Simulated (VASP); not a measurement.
Crystal: BaSi.

```xyz
4
Lattice="2.5140 -5.9645 0.0000 2.5140 5.9645 0.0000 0.0000 0.0000 4.1310" Properties=species:S:1:pos:R:3 pbc="T T T"
Ba    2.5140   -4.2944    1.0328
Ba    2.5140    4.2944    3.0983
Si    2.5140   -0.7396    1.0328
Si    2.5140    0.7396    3.0983
```

| Property | Result |
| --- | --- |
| Program | VASP 6.6.1 |
| Task | relaxation of cell and atoms |
| Functional | AM05 |
| Potentials or basis | VASP PAW PBE potentials, release 64 (Ba_sv, Si) |
| Cutoff | 600 eV |
| k mesh | 8 × 8 × 10 |
| Occupations | methfessel-paxton, width 0.1 eV |
| Spin | no spin polarisation |

At the start: pressure -0.6 GPa; volume 30.97 Å³/atom.

**Question.** How do energy, volume and symmetry change on relaxing?

**Answer.** Over 11 steps the energy falls by 8.9 meV/atom and the volume is 30.67 Å³/atom (-1.0 %); space group Cmcm (No. 63, to 0.05 Å).

The path:
```
step  energy change (eV)  largest force (eV/Å)  pressure (GPa)  volume (Å³)
   1              0.0000                0.5560           -0.60       123.89
   2             -0.0250                0.2449            0.16       121.82
   3             -0.0270                0.1182            0.47       121.07
   4             -0.0321                0.0298            0.08       122.33
   5             -0.0327                0.0211           -0.08       122.90
   6             -0.0344                0.0124           -0.07       122.88
   7             -0.0355                0.0182           -0.05       122.84
   8             -0.0355                0.0206           -0.04       122.83
   9             -0.0355                0.0113            0.03       122.61
  10             -0.0355                0.0110            0.02       122.65
  11             -0.0356                0.0057            0.01       122.69
```

Final structure:
```yaml
crystal:
  lattice:
    - [2.48359, -6.03262, 0.00000]
    - [2.48359, 6.03262, 0.00000]
    - [0.00000, 0.00000, 4.09455]
  atoms:
    - { symbol: Ba, position: [0.85927, 0.14073, 0.25000] }
    - { symbol: Ba, position: [0.14073, 0.85927, 0.75000] }
    - { symbol: Si, position: [0.55697, 0.44303, 0.25000] }
    - { symbol: Si, position: [0.44303, 0.55697, 0.75000] }
```

Caveat: the PAW data sets were made with another functional, which shifts forces and pressure a little.

The AM05 cell relaxation behind this (4 atoms in its input) took 14 min (wall time) on 2 MPI ranks of Intel Xeon Platinum 8488C (Sapphire Rapids). Launch command: `mpirun -np 2 vasp_std > vasp.out`. The host was shared with other jobs.
